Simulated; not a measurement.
Crystal: InTe.

```
Te In
1.0
     0.00000    3.08000    3.08000
     3.08000    0.00000    3.08000
     3.08000    3.08000    0.00000
Te In
1 1
Cartesian
  3.0800 3.0800 3.0800
  0.0000 0.0000 0.0000
```

Base run:

* Program: an electronic-structure code
* Functional: revPBE
* Potentials or basis: built-in PAW
* Cutoff: 420 eV (not typed: the program's choice for these potentials)
* k mesh: 8 × 8 × 8
* Occupations: fermi-dirac, width 0.05 eV
* Spin: no spin polarisation

Its results: band gap on the k mesh none (metal or under the smearing width); pressure 4.2 GPa.

Problem. The run is repeated on the same cell with these changes: functional from revPBE to BPBE. What comes out?

Solution. Band gap on the k mesh none (metal or under the smearing width); pressure 2.9 GPa.

Caveats: spin-orbit coupling is left out, which moves the levels of the heavy elements; the PAW data sets come from PBE, with cores solved anew for the run's functional, which leaves a small shift of forces and pressure.

Wall time of the runs with 2 atoms in the input: BPBE band structure, 2.2 s; revPBE band structure, 3.1 s. They ran on 2 threads of Arm Neoverse V2. This isn't a like-for-like benchmark. The hosts were shared with other jobs. The program was a development build.
